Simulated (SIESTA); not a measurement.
Crystal: VClO.

```
V Cl O
1.0
     3.30000    0.00000    0.00000
     0.00000    3.78000    0.00000
     0.00000    0.00000    7.91000
V Cl O
2 2 2
Direct
  0.50000 0.00000 0.88520
  0.00000 0.50000 0.11480
  0.00000 0.00000 0.67210
  0.50000 0.50000 0.32790
  0.00000 0.00000 0.04580
  0.50000 0.50000 0.95420
```

Base run:

* Program: SIESTA 5.4.2
* Functional: vdW-DF-cx
* Potentials or basis: PseudoDojo 0.4 standard (PBE files)
* Basis: DZP (energy shift 0.003 Ry; two zetas on semicore shells)
* Grid cutoff: 800 Ry
* Energy shift: 0.003 Ry
* k mesh: 8 × 7 × 4
* Occupations: fermi-dirac, width 0.05 eV
* Spin: collinear spin, ferromagnetic start
* Starting moments: [2.0, 2.0, 0.0, 0.0, 0.0, 0.0] μB

Its results: band gap on the k mesh none (metal or under the smearing width); pressure -0.2 GPa; net moment 4.00 μB per cell; site moments V +2.08; Cl -0.03; O -0.05 μB; largest force 0.161 eV/Å.

**Question.** The run is repeated on the same cell with these changes: functional from vdW-DF-cx to BLYP. What comes out?

**Answer.** Band gap on the k mesh none (metal or under the smearing width); pressure 7.5 GPa; net moment 4.00 μB per cell; site moments V +2.05; Cl -0.01; O -0.04 μB; largest force 0.500 eV/Å.

Caveats: the potentials were made for another functional, which shifts forces and pressure; the basis of atomic orbitals isn't converged, which shifts pressures, moduli and gaps; semilocal functionals often make such compounds metallic where correlation or magnetic order opens a gap, which also shifts bond lengths.

Wall time of the runs with 6 atoms in the input: BLYP band structure, 6.4 min; vdW-DF-cx band structure, 10 min. They ran on one thread of Intel Xeon Platinum 8375C (Ice Lake). Launch command: `siesta < VClO.fdf > VClO.out 2>&1`. This isn't a like-for-like benchmark. The hosts were shared, so the times are rough.
